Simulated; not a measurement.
NbAgO₃, space group Pm-3m, a calculation of the dielectric tensor and Born charges

Computed with an electronic-structure code through its Python package.

The script, `eps_nbago3.py`:
```python
'''Response of NbAgO3 to an electric field.'''

import dft as az
import numpy as np


def main() -> None:
    lattice = az.Lattice.of(
        [4.023986, 0.0, 0.0],
        [0.0, 4.023986, 0.0],
        [0.0, 0.0, 4.023986],
    )
    sites = [
        ('Nb', [0.0, 0.0, 0.0]),
        ('Ag', [0.5, 0.5, 0.5]),
        ('O', [0.5, 0.0, 0.0]),
        ('O', [0.0, 0.5, 0.0]),
        ('O', [0.0, 0.0, 0.5]),
    ]
    nbago3 = az.Crystal(lattice=lattice)
    for symbol, position in sites:
        nbago3 = nbago3.atom(symbol, position)

    # an insulator: whole occupations
    calc = (
        nbago3.calculation()
        .functional('LDA')
        .basis(35 * az.Ry, xc_grid=3)
        .kpoints(spacing=0.29)
        .mixing('msr1', beta=0.2)
        .initial_density(normalization='cell')
        .scf(tolerance=1e-09)
        .occupations('fixed')
        .dielectric()
    )
    result = calc.run()
    response = result.dielectric
    eps = np.asarray(response.eps_inf)

    print(f'mean eps_inf {np.trace(eps) / 3:.3f}, fraction of exact exchange 1/eps = {3 / np.trace(eps):.3f}')
    print(np.array2string(eps, precision=3, suppress_small=True))
    for index, (site, z) in enumerate(zip(result.lattice.sites, response.zstar_e)):
        print('Born charge tensor of', site.symbol, index)
        print(np.round(z, 3) + 0.0)
    print(f'charge neutrality missed by {response.zstar_sum_residual_pre_e:.4f} e before the sum rule')


if __name__ == '__main__':
    main()
```

```console
$ python eps_nbago3.py
mean eps_inf 8.170, fraction of exact exchange 1/eps = 0.122
[[8.17 0.   0.  ]
 [0.   8.17 0.  ]
 [0.   0.   8.17]]
Born charge tensor of Nb 0
[[9.81 0.   0.  ]
 [0.   9.81 0.  ]
 [0.   0.   9.81]]
Born charge tensor of Ag 1
[[1.602 0.    0.   ]
 [0.    1.602 0.   ]
 [0.    0.    1.602]]
Born charge tensor of O 2
[[-7.669  0.     0.   ]
 [ 0.    -1.872  0.   ]
 [ 0.     0.    -1.872]]
Born charge tensor of O 3
[[-1.872  0.     0.   ]
 [ 0.    -7.669  0.   ]
 [ 0.     0.    -1.872]]
Born charge tensor of O 4
[[-1.872  0.     0.   ]
 [ 0.    -1.872  0.   ]
 [ 0.     0.    -7.669]]
charge neutrality missed by 0.0239 e before the sum rule
```

These settings explore the input space; cutoff and mesh may be short of convergence. No spin polarisation was allowed. The Fermi level of a run with fixed occupations marks the highest occupied state on its mesh, not mid-gap. Pressure is positive in compression. This cell is a computed structure, which may not be the phase found in nature. This is the electronic (clamped-ion) response; a semilocal gap that is too small tends to raise it. Hardware and time: 69 s on 1 thread of Arm Neoverse V2, with other jobs on the host, peak memory 0.73 GiB.
